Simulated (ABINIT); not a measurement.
Set up this calculation in ABINIT 10.8.3 (patched build), as the native input.

| Item | Value |
| --- | --- |
| Task | single point |
| Functional | PBE |
| Potentials or basis | JTH PAW PBE v2.0 |
| Cutoff | 517 eV |
| k mesh | 9 × 9 × 9 |
| Occupations | fermi-dirac, width 0.05 eV |
| Spin | no spin polarisation |
| Fine-grid cutoff | 1034.03 eV |

The structure of BaC2 lies in POSCAR:

```
BaC2
1.0
   -2.2035210000      2.2035210000      3.6344930000
    2.2035210000     -2.2035210000      3.6344930000
    2.2035210000      2.2035210000     -3.6344930000
Ba C
1 2
Direct
    0.0000000000      0.0000000000      0.0000000000  Ba
    0.4129920000      0.4129920000      0.0000000000  C
    0.5870080000      0.5870080000      0.0000000000  C
```

The cell comes from a database or a generator and needn't be the stable form of this composition.

The input as run:

run.abi

```
# Pseudopotentials
pp_dirpath "./"
pseudos "Ba.GGA_PBE-JTH.xml, C.GGA_PBE-JTH.xml"

# Structure
structure "poscar:POSCAR"
natom 3

# Plane-wave basis
ecut 517.016339 eV
pawecutdg 38.0
pawxcdev 0
pawovlp -1

# k points
kptopt 1
ngkpt 9 9 9
nshiftk 1
shiftk 0.0 0.0 0.0

# Exchange and correlation
ixc 11

# Bands and occupations
nband 13
occopt 3
tsmear 0.05 eV

# SCF cycle
nstep 100
tolvrs 1.0e-9

# Output
iomode 3
prtwf 0
prtden 0
prteig 0
prtebands 0
```

Potentials or basis: JTH PAW PBE v2.0.

Run with:

```bash
$ abinit run.abi > log 2>&1
```

Results of the run:

The pressure is -0.2 GPa. The largest force is 0.061 eV/Å and the band gap on the k mesh is 1.67 eV, indirect (least direct gap 2.39 eV).

Caveat: this set's barium file shifts pressures by 1.5 GPa and gaps by 0.1 eV against other sets; the atomic spheres overlap; spin-orbit coupling is left out, which moves the levels of the heavy elements; an odd mesh through Γ misses points on the zone boundary, where band edges often lie.

Run time: 52 s on 1 thread of Arm Neoverse V2, with other jobs on the host, peak memory 0.18 GiB.
